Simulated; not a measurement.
Level of theory: DFT PBE, scalar-relativistic, plane waves, PAW. All cells share a 420 eV cutoff and Γ-centred k meshes spaced at most 0.3 Å⁻¹ (0.19 for metals, 2π included).

Temperature and zero-point effects are left out. Only the structures computed here compete, so a lower one can exist. For metals, differences of a few meV/atom aren't resolved. Spin–orbit coupling is left out. No run is spin-polarised.

4 distinct structures were compared, and only named types are asked about.

Which is lower for Ta₂Ni, the beta-cristobalite or the cubic Laves (C15) structure, and by how much?

The cubic Laves (C15) structure, by 2740 meV/atom. It takes 17.6 Å³/atom against 47.9.

Run times: 6 of the runs behind this (PBE cell relaxation) took 32 s to 6.6 min of wall time each (median 63 s), on 1 to 4 threads of various Arm Neoverse and Intel Xeon processors (where recorded). Some shared hosts; development build.
